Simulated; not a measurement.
# HfPd (Pm-3m): a series of runs

The runs below take HfPd through relaxation of cell and atoms, single point, with revPBE, BLYP, PBE, revPBE+D3(BJ), revPBE+D4.

Everything below comes from runs of the program. Logs are shortened: lines on timing, memory, paths and dates and some standing lists are left out, and cuts for length are marked.

### Step 1. The structure

It takes space group Pm-3m (No. 221, cubic). Conventional cell: a = 3.306 Å, b = 3.306 Å, c = 3.306 Å, α = 90.00°, β = 90.00°, γ = 90.00°. Hf (site symmetry m-3m) is surrounded by 8 Pd at 2.86 Å. Pd (site symmetry m-3m) has 8 Hf at 2.86 Å as nearest neighbours.

The cell comes from a database or a generator and needn't be the stable form of this composition.

### Step 2. Relaxation of cell and atoms, revPBE

input.yaml

```yaml
crystal:
  lattice:
    - [3.30558441, 0.0, 0.0]
    - [0.0, 3.30558441, 0.0]
    - [0.0, 0.0, 3.30558441]
  atoms:
    - { symbol: Hf, position: [0.0, 0.0, 0.0] }
    - { symbol: Pd, position: [0.5, 0.5, 0.5] }
hamiltonian:
  xc: revpbe
  pseudopotentials: { kind: paw }
kpoints:
  mp_grid: { grid: [8, 8, 8] }
scf:
  occupations: { method: fermi_dirac, width: 0.05 }
output:
  forces: true
  stress: true
relax:
  f_tol: 0.01
  max_steps: 40
  cell: { stress_tol: 0.05 }
```

Potentials or basis: built-in PAW.

Command:

```sh
$ dft run input.yaml --threads 2 --pin off --max-ram 5632MiB --backend cpu --events-out ev --progress --plain --runs-dir out
```

Log:

```text
Warning: RAYON_NUM_THREADS=2 ignored (pool sized by the plan → 2); use --threads N
Engine: dft, x86_64-unknown-linux-gnu
Pseudopotentials: kind: paw
Pseudopotential: Hf, paw, valence charge 26, recommended cutoff 420 eV (normal), Hf.paw
Pseudopotential: Pd, paw, valence charge 18, recommended cutoff 420 eV (normal), Pd.paw
Functional definition: revPBE
  parameter kappa = 1.245
  parameter beta = 0.06672455060314922
  exchange = pbe_x(kappa = kappa, mu = beta*pi^2/3)
  correlation = pbe_c(beta = beta)
Crystal: 2 atoms, lattice volume = 36.120 Å³
Basis set: ecut = 420 eV, 739 PW (Γ), exchange–correlation on 48×48×48 points (8 copies of the dense FFT grid, shifted against one another)
Bands: 27, of which v1, the nominal top of the filled ones, is band 22 counted from 1 (21 counted from 0)
Symmetry: 48 space group operations
Space group: Pm-3m (ITA 221), of the structure as read, at distance tolerance 3.3e-5 Å
k-points: 35 of 512
Non-local potential: Hf, projectors of the file, l = 0: 3, l = 1: 2, l = 2: 2, l = 3: 3
Non-local potential: Pd, projectors of the file, l = 0: 2, l = 1: 2, l = 2: 2, l = 3: 1
PAW form: soft (Blöchl's): semilocal exchange-correlation on the pseudo side does not see the compensation charge
PAW frozen core: Hf, regenerated for the run's functional, and the local potential with it (the file was generated under x = pbe(κ = 0.804, μ = 0.2195149727645171), c = pbe(β = 0.06672455060314922))
PAW frozen core: Pd, regenerated for the run's functional, and the local potential with it (the file was generated under x = pbe(κ = 0.804, μ = 0.2195149727645171), c = pbe(β = 0.06672455060314922))
PAW one-centre angular grid: Hf, 590 points (default); XC on 64 Gauss nodes
PAW one-centre angular grid: Pd, 590 points (default); XC on 64 Gauss nodes
Initial density: superposition of atomic densities (neutral atoms: chi_scale 0, normalization atom), corrected by the library's trained network
Initial wavefunctions: pseudopotential atomic-orbital guess
Functional: x = revpbe(κ = 1.245, μ = 0.2195149727645171), c = pbe(β = 0.06672455060314922)
SCF iter   1: F=—  HF=-22709.734955 eV  |F-HF|=—  |Δ(HF+E_count)|=         —  Δρ=5.03e-3  dr2=1.51e-2  ethr=1.77e-3  ⟨swp⟩=5.7  Hψ=3701  notcnv=0
preconditioner: auto → Kerker (q_TF=auto, 2.820 Å⁻¹)  [metal: Δε(μ)=0.109 eV  Ē_g=15.151 eV  σ=0.050 eV  W_gap=0.45  n_scr=18 (ndim 8)  ℏωp=36.0 eV  f_vac=0.000  D(μ)=1.26/eV (n_scr^D=6)]
SCF iter   2: F=—  HF=-22709.733778 eV  |F-HF|=—  |Δ(HF+E_count)|=   1.18e-3  Δρ=2.54e-3  dr2=4.39e-3  ethr=3.42e-5  ⟨swp⟩=1.4  Hψ=1256  notcnv=0
SCF iter   3: F=—  HF=-22709.733172 eV  |F-HF|=—  |Δ(HF+E_count)|=   6.06e-4  Δρ=6.27e-4  dr2=2.29e-4  ethr=9.97e-6  ⟨swp⟩=1.5  Hψ=1002  notcnv=0
SCF iter   4: F=—  HF=-22709.733152 eV  |F-HF|=—  |Δ(HF+E_count)|=   2.02e-5  Δρ=2.42e-4  dr2=3.04e-5  ethr=5.21e-7  ⟨swp⟩=2.2  Hψ=1546  notcnv=0
SCF iter   5: F=—  HF=-22709.733114 eV  |F-HF|=—  |Δ(HF+E_count)|=   3.77e-5  Δρ=8.70e-5  dr2=1.61e-6  ethr=6.91e-8  ⟨swp⟩=2.2  Hψ=1723  notcnv=0
SCF iter   6: F=-22709.733134 eV  HF=-22709.733134 eV  |F-HF|=3.83e-8  |Δ(HF+E_count)|=   1.99e-5  Δρ=1.77e-5  dr2=8.62e-8  ethr=2.27e-10  ⟨swp⟩=3.5  Hψ=4336  notcnv=0
SCF 1 converged in 6 iterations: F = -22709.733134 eV  dr2 = 8.62e-8
relax step   1: F+E_penalty+E_count = -22709.73313375 eV  Δ(F+E_penalty+E_count) = +0.000e0 eV  max|allowed force component| = 6.521e-29 eV/Å  Δτ_max = 0.0000 Å  P = +6.437 GPa  Ω = 36.120 Å³  (6 SCF iters, dr2 threshold 1.00e-7 eV, accepted)
Crystal: 2 atoms, lattice volume = 41.363 Å³
Basis set: ecut = 420 eV, 799 PW (Γ), exchange–correlation on 48×48×48 points (8 copies of the dense FFT grid, shifted against one another)
Initial density: handed on by an earlier stage of this run
Initial wavefunctions: those handed on with the density
SCF iter   1: F=—  HF=-22709.925304 eV  |F-HF|=—  |Δ(HF+E_count)|=         —  Δρ=4.47e-2  dr2=1.66e0  ethr=3.10e-3  ⟨swp⟩=5.2  Hψ=3910  notcnv=0
preconditioner: auto → Kerker (q_TF=auto, 2.757 Å⁻¹)  [metal: Δε(μ)=0.057 eV  Ē_g=14.779 eV  σ=0.050 eV  W_gap=0.26  n_scr=18 (ndim 8)  ℏωp=33.7 eV  f_vac=0.000  D(μ)=1.12/eV (n_scr^D=6)]
[... 16 lines left out ...]
SCF iter   4: F=—  HF=-22709.762330 eV  |F-HF|=—  |Δ(HF+E_count)|=   1.50e-3  Δρ=1.82e-3  dr2=7.21e-4  ethr=3.50e-5  ⟨swp⟩=2.0  Hψ=1926  notcnv=0
SCF iter   5: F=—  HF=-22709.760779 eV  |F-HF|=—  |Δ(HF+E_count)|=   1.55e-3  Δρ=7.08e-4  dr2=1.05e-4  ethr=1.64e-6  ⟨swp⟩=2.1  Hψ=1625  notcnv=0
SCF iter   6: F=—  HF=-22709.760822 eV  |F-HF|=—  |Δ(HF+E_count)|=   4.36e-5  Δρ=1.09e-4  dr2=5.86e-6  ethr=2.38e-7  ⟨swp⟩=2.1  Hψ=1467  notcnv=0
SCF iter   7: F=—  HF=-22709.760861 eV  |F-HF|=—  |Δ(HF+E_count)|=   3.85e-5  Δρ=3.18e-5  dr2=1.98e-7  ethr=1.33e-8  ⟨swp⟩=2.1  Hψ=1695  notcnv=0
SCF iter   8: F=—  HF=-22709.760867 eV  |F-HF|=—  |Δ(HF+E_count)|=   6.67e-6  Δρ=8.42e-6  dr2=2.08e-8  ethr=4.50e-10  ⟨swp⟩=2.1  Hψ=1708  notcnv=0
SCF iter   9: F=—  HF=-22709.760867 eV  |F-HF|=—  |Δ(HF+E_count)|=   4.37e-8  Δρ=1.88e-6  dr2=1.32e-9  ethr=4.72e-11  ⟨swp⟩=2.1  Hψ=1664  notcnv=0
SCF iter  10: F=—  HF=-22709.760867 eV  |F-HF|=—  |Δ(HF+E_count)|=  8.37e-11  Δρ=4.89e-7  dr2=1.01e-10  ethr=2.99e-12  ⟨swp⟩=2.0  Hψ=1527  notcnv=0
SCF iter  11: F=-22709.760867 eV  HF=-22709.760867 eV  |F-HF|=3.64e-12  |Δ(HF+E_count)|=  7.28e-12  Δρ=9.72e-8  dr2=2.44e-12  ethr=1.00e-12  ⟨swp⟩=5.9  Hψ=4468  notcnv=0
SCF 3 converged in 11 iterations: F = -22709.760867 eV  dr2 = 2.44e-12
relax step   3: F+E_penalty+E_count = -22709.76086728 eV  Δ(F+E_penalty+E_count) = -2.773e-2 eV  max|allowed force component| = 8.546e-30 eV/Å  Δτ_max = 0.0000 Å  P = -0.944 GPa  Ω = 37.877 Å³  energy of the carried Pulay correction = -7.194e-4 eV  (11 SCF iters, accepted)
Crystal: 2 atoms, lattice volume = 37.631 Å³
iter 1 solved again at ethr=8.89e-6 eV; its pass at ethr=3.10e-3 eV (dr2=3.91e-3 eV) is discarded
SCF iter   1: F=—  HF=-22709.762309 eV  |F-HF|=—  |Δ(HF+E_count)|=         —  Δρ=2.37e-3  dr2=4.10e-3  ethr=8.89e-6  ⟨swp⟩=2.0  Hψ=3858  notcnv=0
preconditioner: auto → Kerker (q_TF=auto, 2.800 Å⁻¹)  [metal: Δε(μ)=0.110 eV  Ē_g=15.021 eV  σ=0.050 eV  W_gap=0.44  n_scr=18 (ndim 8)  ℏωp=35.3 eV  f_vac=0.000  D(μ)=1.29/eV (n_scr^D=6)]
SCF iter   2: F=—  HF=-22709.761850 eV  |F-HF|=—  |Δ(HF+E_count)|=   4.60e-4  Δρ=1.14e-3  dr2=1.09e-3  ethr=8.89e-6  ⟨swp⟩=1.0  Hψ=945  notcnv=0
SCF iter   3: F=—  HF=-22709.761673 eV  |F-HF|=—  |Δ(HF+E_count)|=   1.77e-4  Δρ=2.85e-4  dr2=6.64e-5  ethr=2.48e-6  ⟨swp⟩=2.1  Hψ=1373  notcnv=0
SCF iter   4: F=—  HF=-22709.761712 eV  |F-HF|=—  |Δ(HF+E_count)|=   3.96e-5  Δρ=1.35e-4  dr2=7.58e-6  ethr=1.51e-7  ⟨swp⟩=2.0  Hψ=1652  notcnv=0
SCF iter   5: F=—  HF=-22709.761707 eV  |F-HF|=—  |Δ(HF+E_count)|=   4.93e-6  Δρ=4.70e-5  dr2=4.55e-7  ethr=1.72e-8  ⟨swp⟩=2.1  Hψ=1462  notcnv=0
SCF iter   6: F=-22709.761708 eV  HF=-22709.761708 eV  |F-HF|=5.21e-8  |Δ(HF+E_count)|=   2.00e-7  Δρ=5.64e-6  dr2=8.47e-9  ethr=4.55e-10  ⟨swp⟩=4.2  Hψ=3399  notcnv=0
SCF 4 converged in 6 iterations: F = -22709.761708 eV  dr2 = 8.47e-9
relax step   4: F+E_penalty+E_count = -22709.76170763 eV  Δ(F+E_penalty+E_count) = -8.404e-4 eV  max|allowed force component| = 4.076e-30 eV/Å  Δτ_max = 0.0000 Å  P = -0.020 GPa  Ω = 37.631 Å³  energy of the carried Pulay correction = -6.209e-4 eV  (6 SCF iters, dr2 threshold 2.00e-7 eV, accepted)
Initial wavefunctions: pseudopotential atomic-orbital guess (no wavefunctions were taken with the density)
iter 1 solved again at ethr=3.87e-8 eV; its pass at ethr=3.10e-3 eV (dr2=1.70e-5 eV) is discarded
SCF iter   1: F=—  HF=-22709.762172 eV  |F-HF|=—  |Δ(HF+E_count)|=         —  Δρ=2.00e-4  dr2=5.73e-7  ethr=3.87e-8  ⟨swp⟩=3.1  Hψ=5999  notcnv=0
preconditioner: auto → Kerker (q_TF=auto, 2.800 Å⁻¹)  [metal: Δε(μ)=0.105 eV  Ē_g=15.020 eV  σ=0.050 eV  W_gap=0.40  n_scr=18 (ndim 8)  ℏωp=35.3 eV  f_vac=0.000  D(μ)=1.22/eV (n_scr^D=6)]
SCF iter   2: F=—  HF=-22709.762257 eV  |F-HF|=—  |Δ(HF+E_count)|=   8.52e-5  Δρ=1.04e-4  dr2=2.98e-7  ethr=1.30e-9  ⟨swp⟩=2.8  Hψ=1805  notcnv=0
SCF iter   3: F=—  HF=-22709.762266 eV  |F-HF|=—  |Δ(HF+E_count)|=   8.87e-6  Δρ=5.52e-5  dr2=7.51e-8  ethr=6.78e-10  ⟨swp⟩=2.0  Hψ=1315  notcnv=0
SCF iter   4: F=—  HF=-22709.762270 eV  |F-HF|=—  |Δ(HF+E_count)|=   3.44e-6  Δρ=5.78e-6  dr2=3.22e-9  ethr=1.71e-10  ⟨swp⟩=2.9  Hψ=1577  notcnv=0
SCF iter   5: F=—  HF=-22709.762270 eV  |F-HF|=—  |Δ(HF+E_count)|=   2.73e-8  Δρ=7.45e-7  dr2=2.19e-10  ethr=7.32e-12  ⟨swp⟩=2.0  Hψ=1640  notcnv=0
SCF iter   6: F=—  HF=-22709.762270 eV  |F-HF|=—  |Δ(HF+E_count)|=  1.42e-10  Δρ=2.89e-7  dr2=1.01e-11  ethr=1.00e-12  ⟨swp⟩=4.3  Hψ=4999  notcnv=0
SCF iter   7: F=-22709.762270 eV  HF=-22709.762270 eV  |F-HF|=3.64e-12  |Δ(HF+E_count)|=  1.46e-11  Δρ=4.55e-8  dr2=5.80e-13  ethr=1.00e-12  ⟨swp⟩=5.3  Hψ=3842  notcnv=0
SCF 5 converged in 7 iterations: F = -22709.762270 eV  dr2 = 5.80e-13
relax step   5: F+E_penalty+E_count = -22709.76226974 eV  Δ(F+E_penalty+E_count) = -5.621e-4 eV  max|allowed force component| = 1.479e-30 eV/Å  Δτ_max = 0.0000 Å  P = -0.033 GPa  Ω = 37.631 Å³  stress off target by 3.34e-2 GPa  SCF on the basis re-selected at this cell (its energy is not comparable with the rows above)  (7 SCF iters)
basis re-selected at this cell: Δ(F+E_penalty+E_count) = -5.621e-4 eV, ΔP = -0.014 GPa vs the last step (what re-selecting the basis moved, of the pressure what is left beyond the Pulay correction that the steps carried, after the strain that the cell walked since its last selection, with what the two solves' SCF thresholds leave and, on support functions, any second-order correction that the steps lacked; it is no measure of the basis error at this ecutwfc). This SCF's stress stands 3.34e-2 GPa from its target on what of the cell is left free (relax.cell.stress_tol is 5.00e-2 GPa) and its largest allowed force component is 1.48e-30 eV/Å (relax.f_tol is 1.00e-2 eV/Å): within both
SCF converged after 7 iterations
Free energy (F): -22709.762270 eV
Harris-Foulkes:  -22709.762270 eV  (|F-HF|=3.64e-12)
Internal energy: -22709.751110 eV  (E = F + TS)
E sigma→0 (E₀):  -22709.756690 eV
Entropy (-TS):   -0.011160 eV (-5.580 meV/atom)
Fermi energy:    20.142319 eV
--- Per-component energies (eV) ---
  E_band       = -122.031044
  E_kinetic    = 935.003735
  E_local      = -6845.063005  (includes V_loc(G=0)·N_el)
  E_nonlocal   = -1031.375576
  E_hartree    = 3100.434970
  E_xc         = -469.359854
  E_vxc        = -477.830655  (∫ρ·V_xc dr)
  E_paw        = -10690.506077  (= ΣΔE_a)
  E_vpaw       = 1096.364319  (= ΣTr[D̂ρ^β])
  E_aug_tail   = 0.000215  (compensation charges beyond the density's cutoff)
  E_ewald      = -7708.675188
  E_core_change = -0.210330  (= ΣΔE_core)
  E_smearing   = -0.011160  (= −TS)
  E_closure    = -0.000000  (closes the sum)
  Σ components = -22709.762270   (vs F -22709.762270, Δ=0.00e0)
--- Forces (eV/Å), atoms counted from 1 ---
  atom   1  Hf     0.00000000     0.00000000     0.00000000
  atom   2  Pd     0.00000000     0.00000000    -0.00000000
  max |Σ_I F_I| component: 5.52e-30 eV/Å
--- Stress (GPa, compression-positive) ---
       -0.033360      -0.000000       0.000000
       -0.000000      -0.033360       0.000000
        0.000000       0.000000      -0.033360
  P = ⅓ Tr σ = -0.0334 GPa (-0.334 kbar)
--- Relaxed structure (4 steps of the walk, 3 accepted, 1 SCFs on fresh bases) ---
  F+E_penalty+E_count = -22709.76226974 eV   max|allowed force component| = 1.479e-30 eV/Å   (the final SCF, on the basis selected at the relaxed cell)
  cell:  # Å, volume = 37.6314 Å³
    - [3.351070335271205, 4.092601131822876e-34, -4.814824860968089e-35]
    - [5.376554428081033e-34, 3.351070335271205, 0.0]
    - [-4.814824860968089e-35, 0.0, 3.351070335271205]
  atoms:
    - { symbol: Hf, position: [-1.3689035673570618e-46, 3.311863469412247e-48, -1.3247453877648988e-47] }
    - { symbol: Pd, position: [0.5, 0.5, 0.5] }
```

Wall time 2.3 s (2 threads of AMD EPYC 9R45 (Zen 5), shared host); peak memory 0.41 GiB.

Results:

* Free energy: -22709.7623 eV
* Relaxed volume: 18.82 Å³/atom
* Relaxed cell: a = 3.351 Å, b = 3.351 Å, c = 3.351 Å, α = 90.00°, β = 90.00°, γ = 90.00°
* Space group after relaxing (to 0.05 Å): Pm-3m (No. 221)
* Energy gained by relaxing: 14.6 meV/atom
* Ionic steps: 4
* Pressure after relaxing: 0.0 GPa

Step by step:
```
step  energy change (eV)  largest force (eV/Å)  volume (Å³)
   1              0.0000                0.0000        36.12
   2             -0.0277                0.0000        37.88
   3             -0.0286                0.0000        37.63
   4             -0.0291                0.0000        37.63
```

Final structure:
```
Hf Pd
1.0
     3.35107    0.00000    0.00000
     0.00000    3.35107    0.00000
     0.00000    0.00000    3.35107
Hf Pd
1 1
Direct
  0.00000 0.00000 0.00000
  0.50000 0.50000 0.50000
```

Caveat: the plane-wave basis is chosen anew once the cell has moved, so the energies of steps on either side of that aren't comparable; the PAW data sets come from PBE, with cores solved anew for the run's functional, which leaves a small shift of forces and pressure. The run has no spin-orbit coupling, so splittings on Hf are missing.

### Step 3. Relaxation of cell and atoms, BLYP

Edit input.yaml of step 2 so:

```diff
@@ -9,3 +9,3 @@
 hamiltonian:
-  xc: revpbe
+  xc: blyp
   pseudopotentials: { kind: paw }
@@ -18,2 +18,6 @@
   stress: true
+  write_density: true
+  write_potential: true
+  elf: true
+  volumetric_format: npy
 relax:
```

Potentials or basis: built-in PAW.

Command:

```sh
$ dft run input.yaml --threads 2 --pin off --max-ram 5632MiB --backend cpu --events-out ev --progress --plain --runs-dir out
```

Wall time 2.9 s (2 threads of AMD EPYC 9R45 (Zen 5), shared host); peak memory 0.42 GiB.

The run converged. Its results:

| Property | Result |
| --- | --- |
| Free energy | -22733.8486 eV |
| Relaxed volume | 19.22 Å³/atom |
| Relaxed cell | a = 3.375 Å, b = 3.375 Å, c = 3.375 Å, α = 90.00°, β = 90.00°, γ = 90.00° |
| Space group after relaxing (to 0.05 Å) | Pm-3m (No. 221) |
| Energy gained by relaxing | 33.9 meV/atom |
| Ionic steps | 5 |
| Pressure after relaxing | 0.0 GPa |
| Band gap on the k mesh | none (metal or under the smearing width) |

Step by step:
```
step  energy change (eV)  largest force (eV/Å)  volume (Å³)
   1              0.0000                0.0000        36.12
   2             -0.0659                0.0000        38.78
   3             -0.0672                0.0000        38.48
   4             -0.0672                0.0000        38.45
   5             -0.0678                0.0000        38.45
```

Final structure:
```
Hf Pd
1.0
     3.37512    0.00000    0.00000
     0.00000    3.37512    0.00000
     0.00000    0.00000    3.37512
Hf Pd
1 1
Direct
  0.00000 0.00000 0.00000
  0.50000 0.50000 0.50000
```

Levels at points of the mesh, in eV from the Fermi level:
```csv
k point,band 20,band 21,band 22,band 23,band 24,band 25
"(0.00, 0.00, 0.00)",-3.03,-3.03,0.72,0.72,4.02,4.02
"(0.00, 0.00, -0.50)",-3.17,-2.69,-0.95,-0.73,1.03,1.03
"(0.00, -0.50, -0.50)",-2.11,-1.09,0.66,0.66,1.24,3.54
"(-0.50, -0.50, -0.50)",-2.07,-1.86,-1.86,-1.86,4.46,4.88
```

Caveat: the plane-wave basis is chosen anew once the cell has moved, so the energies of steps on either side of that aren't comparable; the PAW data sets come from PBE, with cores solved anew for the run's functional, which leaves a small shift of forces and pressure. The run has no spin-orbit coupling, so splittings on Hf are missing.

[end of part 1 of 2]
